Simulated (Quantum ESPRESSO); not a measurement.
**SiO2 under changes of volume**

One of the cells (12.634 Å³/atom); the others are scaled copies at fixed shape and fractional positions:

```xyz
9
Lattice="4.9166 0.0000 0.0000 -2.4583 4.2579 0.0000 0.0000 0.0000 5.4316" Properties=species:S:1:pos:R:3 pbc="T T T"
Si    2.3049    0.0000    3.6211
Si    1.3058    2.2618    0.0000
Si   -1.1524    1.9961    1.8105
O     3.2409    0.6154    2.4561
O     2.7632    2.4989    0.6455
O     1.3708    1.1435    4.2666
O     0.3049    1.7589    1.1650
O     0.7826    3.6424    4.7861
O    -1.0875    3.1144    2.9756
```

The cell comes from a database or a generator and needn't be the stable form of this composition.

```yaml
Program: Quantum ESPRESSO 7.5
Functional: PBEsol
Potentials_or_basis: GBRV 1.5 PBEsol
Cutoff: 612 eV
Density_cutoff: 4898 eV
k_mesh: 6 × 6 × 5
Occupations: fermi-dirac, width 0.05 eV
Spin: no spin polarisation
```

```tsv
volume (Å³/atom)	energy over the lowest point (meV/atom)	pressure (GPa)	gap on the mesh (eV)
11.876	48.34	17.1	6.27
12.129	25.29	11.9	6.13
12.381	10.03	7.2	6.00
12.634	?	?	?
12.887	0.00	-0.8	5.71
13.139	3.94	-4.3	5.57
13.392	13.09	-7.5	5.42
```

Task: What does the run at 12.634 Å³/atom give?

Result: Energy over the lowest point 1.83 meV/atom; pressure 3.0 GPa; gap on the mesh 5.86 eV.

Worked out: A Birch-Murnaghan fit of order 3 (a polynomial in V^(-2/3)) to the other rows has its minimum at 12.84 Å³/atom with B0 = V·E''(V) = 189 GPa and B' = 4.1 at fixed shape and positions, which overstates the stiffness. It gives 1.83 meV/atom at 12.634 Å³/atom, against the run's 1.83, and -dE/dV = 3.1 GPa, against 3.0. A straight line through the other rows of the gap, of slope -7.06 eV per unit of ln V, gives 5.84 eV, against the run's 5.86.

Energies are extrapolated to zero smearing.

Caveats: an odd mesh through Γ misses points on the zone boundary, where band edges often lie.

Time and hardware: 7 timed runs behind this (PBEsol single point; inputs of 9 atoms) needed 81 s to 1.7 min of wall time each (median 90 s), on 2 MPI ranks of AMD EPYC 7571. Launch command: `OMP_NUM_THREADS=1 mpirun -n 2 pw.x -nk 2 -in pw.in > pw.out`. The hosts were shared with other jobs.
